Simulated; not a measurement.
# NaCuO2: all-electron results

```yaml
crystal:
  lattice:
    - [3.17398, -1.36817, 0.00000]
    - [3.17398, 1.36817, 0.00000]
    - [-3.06662, 0.00000, 5.21663]
  atoms:
    - { symbol: Na, position: [0.00000, 0.00000, 0.50000] }
    - { symbol: Cu, position: [0.00000, 0.00000, 0.00000] }
    - { symbol: O, position: [0.56904, 0.56904, 0.22804] }
    - { symbol: O, position: [0.43096, 0.43096, 0.77196] }
```

Atoms are numbered in the order listed.

The cell is the one relaxed in the Materials Project (mp-4541), not relaxed further here; entries there can be hypothetical.

Methods: DFT, r2SCAN, all-electron LAPW, scalar-relativistic; DFT, r2SCAN, PAW with the program's default frozen-core files, scalar-relativistic; DFT, r2SCAN, all-electron PAW with datasets made for the crystal, scalar-relativistic.

For LAPW: a Γ-centred 10×10×5 k mesh, Fermi–Dirac smearing of 0.02 eV, basis error target 1 meV/atom, no spin polarisation. PAW takes a cutoff of 500 eV at this cell (files made with PBE, cores remade for this functional). The crystal-made all-electron datasets (AE datasets) take a cutoff of 520 eV at this cell. The runs share mesh, smearing and spin set-up. Values come from LAPW unless marked.

```yaml
Pressure_at_this_cell: -1.1 kbar
Band_gap: 0.85 eV, indirect from A (0, 0, 0.5) to the line D2 (-0.279, 0.279, 0.5)–A (0, 0, 0.5)
Stress_xx_yy_zz_compression_positive: 0.54, -0.83, -0.03 GPa
Largest_force: 0.091 eV/Å on O3
Smallest_direct_gap_on_the_path: 1.30 eV
Löwdin_charges_with_0.20_e_of_the_cell_spilling_out_of_the_atomic_basis_so_their_sizes_and_signs_hang_on_that_basis: Na1 0.74, Cu2 1.34, O3 -0.94 e
Bader_charges_from_the_PAW_run: Na1 +0.87, Cu2 +1.26, O3 -1.07 e
Field_gradients_Vzz_crystal-made_datasets: Na1 1.59 (η = 0.15), Cu2 -14.29 (η = 0.20), O3 -11.50 (η = 0.15) in 10²¹ V/m²
Volume_per_atom: 11.33 Å³
```

Time and hardware: 3 timed runs behind this (inputs of 4 atoms) took 41 s to 2 min of wall time each, on one thread (processor not recorded). Launch command: `dft run input.yaml --threads 1 --pin off --max-ram 3072MiB --backend cpu --events-out ev --progress --plain --runs-dir out`. The program was a development build.
